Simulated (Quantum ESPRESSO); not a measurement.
Set up this calculation in Quantum ESPRESSO 7.5, as the native input.

```yaml
Task: single point
Functional: PBEsol
Potentials_or_basis: GBRV 1.5 PBEsol
Cutoff: 612 eV
Density_cutoff: 4898 eV
k_mesh: 11 × 11 × 4
Occupations: fermi-dirac, width 0.05 eV
Spin: collinear spin, ferromagnetic start
Starting_moments: "[0.0, 0.0, 4.0] μB"
Mixing_beta: 0.3
Most_SCF_iterations: 120
SCF_threshold: 6e-10 Ry
```

MnPt2:

```
Pt Mn
1.0
     2.85840    0.00000    0.00000
    -1.42920    2.47545    0.00000
     0.00000    0.00000    6.53250
Pt Mn
2 1
Direct
  0.66851 0.34989 0.31522
  0.34493 0.66798 0.68071
  0.96916 0.97238 0.99415
```

The cell comes from a database or a generator and needn't be the stable form of this composition.

The cell isn't the ideal one: atoms moved at random, drawn with an rms of 0.05 Å.

One way to write it, as run:

pw.in

```
&CONTROL
  calculation = 'scf'
  prefix = 'pwscf'
  outdir = './tmp'
  pseudo_dir = './pseudo'
  tprnfor = .true.
  tstress = .true.
  disk_io = 'nowf'
/
&SYSTEM
  ibrav = 0
  nat = 3
  ntyp = 2
  ecutwfc = 45
  ecutrho = 360
  nbnd = 36
  occupations = 'smearing'
  smearing = 'fd'
  degauss = 0.00367493
  nspin = 2
  starting_magnetization(1) = 0
  starting_magnetization(2) = 0.2667
/
&ELECTRONS
  conv_thr = 6d-10
  electron_maxstep = 120
  mixing_beta = 0.3
/
ATOMIC_SPECIES
Pt   195.0840 pt_pbesol_v1.4.uspp.F.UPF
Mn    54.9380 mn_pbesol_v1.5.uspp.F.UPF
CELL_PARAMETERS angstrom
   2.8584044518    0.0000000000    0.0000000000
  -1.4292022259    2.4754508696    0.0000000000
   0.0000000000    0.0000000000    6.5325040000
ATOMIC_POSITIONS crystal
Pt     0.6685090000    0.3498850000    0.3152190000
Pt     0.3449330000    0.6679780000    0.6807050000
Mn    -0.0308400000   -0.0276150000   -0.0058460000
K_POINTS automatic
11 11 4 0 0 0
```

Potentials or basis: GBRV 1.5 PBEsol.

Command:

```sh
$ OMP_NUM_THREADS=1 mpirun -n 2 pw.x -nk 2 -in pw.in > pw.out
```

Results of the run:

```json
{
  "Pressure": "-9.5 GPa",
  "Largest force": "0.407 eV/Å",
  "Band gap on the k mesh": "none (metal or under the smearing width)",
  "Net moment": "4.56 μB per cell",
  "Absolute moment": "4.65 μB per cell",
  "Site moments": "Pt +0.31; Mn +3.71 μB",
  "Valence electrons inside the program's atomic spheres": "Pt 13.32, 13.33; Mn 13.32"
}
```

It took 6.5 min on 2 MPI ranks on Arm Neoverse V1 (shared host), peak memory 0.66 GiB a rank.
